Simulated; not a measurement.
Clean, relaxed (101) surface of SiNi2, space group P6_3/mmc (No. 194) (top face towards +c; atoms held fixed, by place in the list: 1, 2, 3, 4, 5, 6, 7):

```
CELL_PARAMETERS angstrom
3.86846 0.00000 0.00000
-1.93423 5.94983 0.00000
0.00000 0.00000 22.99868
ATOMIC_POSITIONS crystal
Si 0.02031 0.04063 0.36959
Ni 0.65853 0.31705 0.37962
Si 0.29674 0.59347 0.38965
Ni 0.84958 0.69916 0.42978
Ni 0.48779 0.97558 0.43981
Ni 0.12600 0.25200 0.44984
Si 0.67884 0.35768 0.48997
Ni 0.31318 0.62614 0.50234
Si 0.94987 0.90083 0.50986
Ni 0.50950 0.02047 0.54406
Ni 0.14191 0.28503 0.56275
Ni 0.76643 0.53412 0.58338
Si 0.35165 0.70461 0.60603
Ni 0.96768 0.93683 0.61478
Si 0.59568 0.19231 0.62853
```

Theory: DFT PBEsol, scalar-relativistic, plane waves, PAW. Cutoff 420 eV; k points 8×5×1 on the computed 15-atom cell (Γ-centred); Gaussian smearing, width 0.10 eV; no spin polarisation. The cell repeats along c with a dipole correction in the vacuum.

E_ads counts from the clean slab and the free adsorbate (spin-polarised where it has unpaired electrons); negative means bound. With the adsorbate the cell is lengthened along c to keep the vacuum.

Problem. F (atom) is put at the hollow (Si-Si-Ni) at (0.64, 0.94) site, one adsorbate per 23.0 Å². What structure does it relax to?

Solution. E_ads = -5.77 eV. Contacts: F–Si 1.60 Å.

```xyz
16
Lattice="3.8685 0.0000 0.0000 -1.9342 5.9498 0.0000 0.0000 0.0000 24.9987" Properties=species:S:1:pos:R:3 pbc="T T T"
Si    0.0000    0.2417    8.5000
Ni    1.9342    1.8864    8.7307
Si    0.0000    3.5311    8.9614
Ni    1.9342    4.1599    9.8843
Ni    0.0000    5.8045   10.1150
Ni    0.0000    1.4993   10.3457
Si    1.9342    2.1281   11.2686
Ni    0.0019    3.7344   11.5363
Si    1.9433    5.4091   11.6923
Ni    1.9449    0.1338   12.6044
Ni    0.0071    1.7291   13.0641
Ni    1.9404    3.2431   13.2575
Si    0.0072    4.1502   13.9329
Ni    1.9450    5.4974   14.0595
Si    1.9381    1.3419   14.4232
F     0.0148    7.2867   16.0255
```

Each end is the local minimum or symmetric point that its start leads to. The slab is only 6.0 Å thick, so the energies aren't converged with thickness.

The adsorbed runs have no spin polarisation, so weakly bound open-shell ends lie too high.

Cost: 3 runs of about 71 core-minutes in all, on Intel Xeon Platinum 8488C (Sapphire Rapids) (shared hosts).